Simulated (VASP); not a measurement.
A run of VASP 6.6.1 is set up as follows.

File INCAR:

```
PREC = Accurate
ENCUT = 600
EDIFF = 1E-7
ISMEAR = 1
SIGMA = 0.1
LREAL = F
LASPH = T
NELM = 80
ALGO = Normal
ISIF = 3
LWAVE = F
LCHARG = F
GGA = PE
IVDW = 12
IBRION = 2
NSW = 90
EDIFFG = -0.005
KPAR = 4
```

The input KPOINTS:

```
regular mesh
0
Gamma
  8 12 6
```

The input POSCAR:

```
PRu                                     
1.0
    5.4954406777      0.0000000000      0.0000000000
   -0.0000000000      3.1027637241      0.0000000000
    0.0000000000      0.0000000000      6.1620977914
  P               Ru            
     4     4
Direct
     0.6894860566542296    0.2500000000000000    0.0624540856345297
     0.3105139433457705    0.7500000000000000    0.9375459143654701
     0.1894860566542295    0.2500000000000000    0.4375459143654702
     0.8105139433457704    0.7500000000000000    0.5624540856345299
     0.4959661225476412    0.2500000000000000    0.7052542000571456
     0.5040338774523586    0.7500000000000000    0.2947457999428545
     0.9959661225476414    0.2500000000000000    0.7947457999428544
     0.0040338774523587    0.7500000000000000    0.2052542000571454
```

Potentials or basis: VASP PAW PBE potentials, release 64 (P, Ru_pv).

Launch:

```bash
$ cat potpaw_PBE.64/P/POTCAR potpaw_PBE.64/Ru_pv/POTCAR > POTCAR
$ mpirun -np 4 vasp_std > vasp.out
```

Question: Estimate the space group after relaxing (to 0.05 Å).

Answer: Pnma (No. 62).

Question: Estimate the band gap on the k mesh.

Answer: None (metal or under the smearing width).

Question: What does it give for the dispersion energy per atom?

Answer: -0.592 eV.

Final structure:
```
P Ru
1.0
     5.49635    0.00000    0.00000
     0.00000    3.10167    0.00000
     0.00000    0.00000    6.16080
P Ru
4 4
Cartesian
  3.7900 0.7754 0.3844
  1.7063 2.3263 5.7764
  1.0419 0.7754 2.6960
  4.4545 2.3263 3.4648
  2.7264 0.7754 4.3447
  2.7700 2.3263 1.8161
  5.4746 0.7754 4.8965
  0.0218 2.3263 1.2643
```

Cost: the PBE+D3(BJ) cell relaxation behind this (8 atoms in its input) took 6.8 min of wall time on 4 MPI ranks of Intel Xeon Platinum 8488C (Sapphire Rapids). The host was shared, so the time is rough.
